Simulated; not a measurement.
Ni: checking an input

System: Ni, an experimental structure (space group Fm-3m); the cell holds 1 atom. Source: COD entry 9012994, which need not be the ambient phase.

These are results of DFT, PBE+U, PAW, plane waves, scalar-relativistic in a development build ahead of 0.2.0, not measurements.

```yaml
crystal:
  lattice:
    - [0.0, 1.76855, 1.76855]
    - [1.76855, 0.0, 1.76855]
    - [1.76855, 1.76855, 0.0]
  atoms:
    - { symbol: Ni, position: [0.0, 0.0, 0.0], spin: 2.0 }
magnetization:
  spin_polarized: true
hamiltonian:
  xc: pbe
  pseudopotentials: { kind: paw }
  hubbard: { sites: [{ species: Ni, l: d, u_eff: 4.8 }] }
basis:
  ecutwfc: 420
kpoints:
  mp_grid: { grid: [13, 13, 13] }
scf:
  occupations: { method: fermi_dirac, width: 0.1 }
  lower_state_search: "off"
  algorithm: density_mixing
  max_iter: 70
  mixing: { algorithm: broyden, ndim: 8, beta: 3.0 }
output:
  forces: true
  stress: true
```

With one magnetic atom in the cell its copies can only be parallel; orders in a larger cell may lie lower. Only one magnetic start was run, with no search, so the state need not be the lowest.

Command:
```sh
dft run input.yaml --threads 2 --pin off --max-ram 5120MiB --backend cpu --events-out ev --progress --plain --runs-dir out
```

Machine: 2 threads of AMD EPYC 7571, with other jobs on the host.

Problem. Does the program run this input?

Solution. No, it refuses it: invalid value for `scf.mixing.beta`: must be finite and in (0, 1]; got 3

Problem. What has to change?

Solution. The setting at fault is “Broyden, β 3.0, history 8”: with the default settings (MSR1 mixing, preconditioner none) the same cell converges in 10 iterations, spin-polarised, site moments Ni1 0.73 μB, total 0.67 μB per cell, no gap on the k-mesh. Changes that cure it: β lowered to 0.75 (13 iterations).
